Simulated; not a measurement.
**What is wrong with this input? (TaAs₂)**

Someone meant to compute TaAs₂ with PBE, plane waves and PAW and wrote this input.

```yaml
crystal:
  lattice:
    - [4.683749572, -1.7099525662, 0.0]
    - [4.683749572, 1.7099525662, 0.0]
    - [-3.8745662758, 0.0, 6.7702717248]
  atoms:
    - { symbol: Ta, position: [0.84251006, 0.84251006, 0.80383671] }
    - { symbol: Ta, position: [0.15748994, 0.15748994, 0.19616329] }
    - { symbol: As, position: [0.13975319, 0.13975319, 0.52783753] }
    - { symbol: As, position: [0.86024681, 0.86024681, 0.47216247] }
    - { symbol: As, position: [0.5943456, 0.5943456, 0.89408287] }
    - { symbol: As, position: [0.4056544, 0.4056544, 0.10591713] }
basis:
  ecutwfc: 420
kpoints:
  mp_grid: { grid: [12, 12, 6] }
hamiltonian:
  xc: pbe
scf:
  occupations: { method: gaussian, width: 0.1 }
  max_iter: 12
  convergence: { dr2_threshold: "1e-19 eV" }
output:
  forces: true
  stress: true
  eigenvalues: true
```

Command:

```bash
dft run input.yaml --threads 1 --pin off --max-ram 2560MiB --backend cpu --events-out ev --progress --plain --runs-dir out
```

Output, shortened (HF is the Harris–Foulkes energy, dr2 the density residual in eV):

```text
Pseudopotential: Ta, paw, valence charge 13, recommended cutoff 420 eV (normal)
Pseudopotential: As, paw, valence charge 15, recommended cutoff 420 eV (normal)
Crystal: 6 atoms, lattice volume = 108.446 Å³
Basis set: ecut = 420 eV, 2141 PW (Γ), exchange–correlation on 72×72×108 points (8 copies of the dense FFT grid, shifted against one another)
Bands: 52, of which v1, the nominal top of the filled ones, is band 43 counted from 1 (42 counted from 0)
Symmetry: 4 space group operations
Space group: C2/m (ITA 12), of the structure as read, at distance tolerance 4.8e-5 Å
k-points: 242 of 864
Initial density: superposition of atomic densities, corrected by the library's trained network
SCF iter   1: HF=-39291.863466 eV  Δρ=4.62e-3  dr2=1.92e-2
SCF iter   2: HF=-39291.865538 eV  Δρ=2.75e-3  dr2=8.02e-3
SCF iter   3: HF=-39291.866995 eV  Δρ=4.51e-4  dr2=5.73e-4
SCF iter   4: HF=-39291.866678 eV  Δρ=3.04e-4  dr2=1.63e-4
   ...
SCF iter  10: HF=-39291.866763 eV  Δρ=5.12e-7  dr2=3.97e-10
SCF iter  11: HF=-39291.866763 eV  Δρ=1.88e-7  dr2=5.17e-11
SCF iter  12: HF=-39291.866763 eV  Δρ=4.17e-8  dr2=3.23e-12
Error: did not converge after 12 iterations: dr2 = 3.23e-12 (threshold 1.00e-19), under the density mixer `msr1`, which `scf.mixing.algorithm: auto` chose by the deck's other keys (type `scf.mixing.algorithm: msr1` to keep it); raise `scf.max_iter`, which need not help a stalled SCF …
```

Question: What is wrong, and how is it cured?

Answer: The fault is an SCF threshold too tight for the iterations allowed. The residual can't fall so far within the iterations allowed. The cure is the default threshold.

Fix:

```diff
 scf:
-  max_iter: 12
-  convergence: { dr2_threshold: "1e-19 eV" }
```

Result of the mended run: a largest force of 0.204 eV/Å, a pressure of 2.12 GPa.

Time of the mended run: 82 s on 1 thread of Intel(R) Xeon(R) Processor @ 2.70GHz, on a shared host, peak memory 1.1 GiB.